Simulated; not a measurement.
Bands of YbRh2

```
Yb Rh
1.0
     0.00000    3.71600    3.71600
     3.71600    0.00000    3.71600
     3.71600    3.71600    0.00000
Yb Rh
2 4
Cartesian
  3.7160 3.7160 3.7160
  5.5740 5.5740 5.5740
  0.9290 0.9290 0.9290
  0.9290 2.7870 2.7870
  2.7870 2.7870 0.9290
  2.7870 0.9290 2.7870
```

Atom numbers follow the list: Yb1, Yb2, Rh3, Rh4, Rh5, Rh6.

Conventional cell: a = 7.432 Å, b = 7.432 Å, c = 7.432 Å, α = 90.00°, β = 90.00°, γ = 90.00°. Yb (atom 1) is surrounded by 12 Rh at 3.08 Å and 4 Yb at 3.22 Å. Rh (atom 3) is surrounded by 6 Rh at 2.63 Å.

The geometry is COD entry 1538210, unchecked; take it as a test cell.

Semilocal functionals without a Hubbard term describe localised f shells poorly; where the shell is localised, the real material differs.

Spin–orbit coupling is left out, though it moves levels of the heavy atoms by tenths of an eV or more.

Level of theory: DFT, PBE, all-electron LAPW, scalar-relativistic.

Sampling and basis: a Γ-centred 7×7×7 k mesh, Fermi–Dirac smearing of 0.05 eV, basis error target 0.5 meV/atom, no spin polarisation.

Points in fractions of the reciprocal vectors of this cell: Γ (0, 0, 0), X (0.5, 0, 0.5), U (0.625, 0.25, 0.625), K (0.375, 0.375, 0.75), L (0.5, 0.5, 0.5), W (0.5, 0.25, 0.75). The path joins them by straight lines in the order Γ–X–U–K–Γ–L–W–X; legs that retrace an earlier one aren't tabulated. Energies are in eV from the Fermi level.

Question: Is there a gap?

Answer: None at this level of theory (metallic, semimetallic, or a small gap that the functional closes).

Question: List the levels between -14 and 8 eV at the symmetry points.

Answer: 
Γ: -6.79, -5.57, -4.61 (×3), -3.61 (×2), -3.26 (×3), -0.81 (×3), -0.68 (×3), -0.48 (×2), -0.40, -0.39 (×3), -0.32 (×3), -0.30, -0.17 (×3), -0.12 (×3), 0.63 (×2), 1.24 (×3), 1.64 (×3), 2.44, 3.82 (×3), 7.73 (×2)
X: -4.51 (×2), -3.51 (×2), -3.43 (×2), -3.37 (×2), -2.23 (×2), -2.22 (×2), -2.19 (×2), -2.14 (×2), -1.67 (×2), -0.60 (×2), -0.45 (×2), -0.35 (×2), -0.31 (×4), -0.29 (×4), -0.26 (×2), -0.16 (×2), 1.19 (×2), 3.68 (×2), 3.74 (×2), 4.70 (×2), 6.70 (×2), 6.85 (×2)
U: -4.69, -4.00, -3.95, -3.67, -3.58, -3.33, -3.16, -3.14, -3.00, -2.68, -2.65, -2.32, -2.26, -2.18, -1.58, -1.54, -1.28, -1.27, -0.88, -0.87, -0.45, -0.37, -0.36 (×2), -0.34, -0.33, -0.30, -0.27, -0.26, -0.24 (×2), -0.21, -0.18, -0.16, -0.11, 0.11, 0.90, 1.65, 3.23, 3.30, 3.56, 4.04, 4.38, 5.43, 5.95, 6.27, 6.93, 7.30
K: -4.69, -4.00, -3.95, -3.67, -3.58, -3.33, -3.16, -3.14, -3.00, -2.68, -2.65, -2.32, -2.26, -2.18, -1.58, -1.54, -1.28, -1.27, -0.88, -0.87, -0.45, -0.37, -0.36 (×2), -0.34, -0.33, -0.30, -0.27, -0.26, -0.24 (×2), -0.21, -0.18, -0.16, -0.11, 0.11, 0.90, 1.65, 3.23, 3.30, 3.56, 4.04, 4.38, 5.43, 5.95, 6.27, 6.93, 7.30
L: -5.48, -4.29, -4.02 (×2), -3.92, -3.78, -2.98 (×2), -2.38, -2.34 (×2), -2.34, -2.25 (×2), -1.97 (×2), -0.90, -0.74 (×2), -0.45, -0.39 (×4), -0.33, -0.33, -0.30 (×2), -0.27 (×2), -0.26, -0.24, -0.09, -0.05 (×2), 1.64, 2.34, 2.45 (×2), 2.88 (×2), 3.37 (×2), 4.12, 7.29 (×2), 7.41
W: -4.26 (×2), -3.87 (×2), -3.46 (×2), -3.28 (×2), -2.61 (×2), -2.52 (×2), -1.98 (×2), -1.94 (×2), -1.15 (×2), -1.05 (×2), -0.41 (×2), -0.34 (×2), -0.32 (×2), -0.30 (×2), -0.27 (×2), -0.23 (×2), -0.20 (×2), 0.19 (×2), 1.13 (×2), 3.40 (×2), 3.54 (×2), 5.17 (×2), 6.36 (×2), 6.60 (×2)

Time and hardware: the run behind this (6 atoms in its input) took 71 s of wall time on 2 threads (processor not recorded). The program was a development build.
